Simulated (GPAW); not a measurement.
The system is Al2Cu.

```
Cu Al
1.0
     4.10518    0.00000    0.00000
     0.00000    4.10518    0.00000
     0.00000    0.00000    2.89131
Cu Al
1 2
Direct
  0.00000 0.00000 0.00000
  0.00000 0.50000 0.50000
  0.50000 0.00000 0.50000
```

The cell comes from a database or a generator and needn't be the stable form of this composition.

| Property | Result |
| --- | --- |
| Program | GPAW 26.7.0 |
| Task | relaxation of cell and atoms |
| Functional | PBEsol |
| Dispersion | D3(BJ) |
| Potentials or basis | PAW data sets generated in the run's folder for this functional |
| Cutoff | 600 eV |
| Basis | pw |
| k mesh | 6 × 6 × 8 |
| Occupations | fermi-dirac, width 0.05 eV |
| Spin | no spin polarisation |

At the start: pressure -5.0 GPa; volume 16.24 Å³/atom.

Problem. Where does the relaxation end?

Solution. Over 9 steps the energy falls by 19.2 meV/atom and the volume is 15.37 Å³/atom (-5.3 %); space group P4/mmm (No. 123, to 0.05 Å).

Step by step:
```csv
step,energy change (eV),largest force (eV/Å),pressure (GPa),volume (Å³)
1,0.0000,0.0000,-5.04,48.73
2,-0.0109,0.0000,-4.45,48.37
3,-0.0476,0.0000,0.72,45.79
4,-0.0484,0.0000,0.26,45.99
5,-0.0500,0.0000,-0.16,46.18
6,-0.0546,0.0000,-0.92,46.52
7,-0.0566,0.0000,-0.85,46.50
8,-0.0575,0.0000,-0.28,46.25
9,-0.0576,0.0000,0.00,46.12
```

Final structure:
```cif
data_structure
_symmetry_space_group_name_H-M 'P 1'
_symmetry_Int_Tables_number 1
_cell_length_a 4.0802
_cell_length_b 4.0802
_cell_length_c 2.7705
_cell_angle_alpha 90.000
_cell_angle_beta 90.000
_cell_angle_gamma 90.000
_cell_volume 46.12
loop_
_atom_site_label
_atom_site_type_symbol
_atom_site_fract_x
_atom_site_fract_y
_atom_site_fract_z
_atom_site_occupancy
Cu1 Cu 0.00000 0.00000 0.00000 1
Al1 Al 0.00000 0.50000 0.50000 1
Al2 Al 0.50000 0.00000 0.50000 1
```

Caveat: with this Cu data set, volumes or pressures lay over 1.5 % or 2 GPa off other programs in two to four cells of ten; the real-space grid changes only in steps as the cell moves; pairwise dispersion overbinds metals, which lowers pressure and volume.

Time and hardware: the PBEsol+D3(BJ) cell relaxation behind this (3 atoms in its input) took 3.9 min of wall time on one thread of Arm Neoverse V1. The host was shared, so the time is rough.
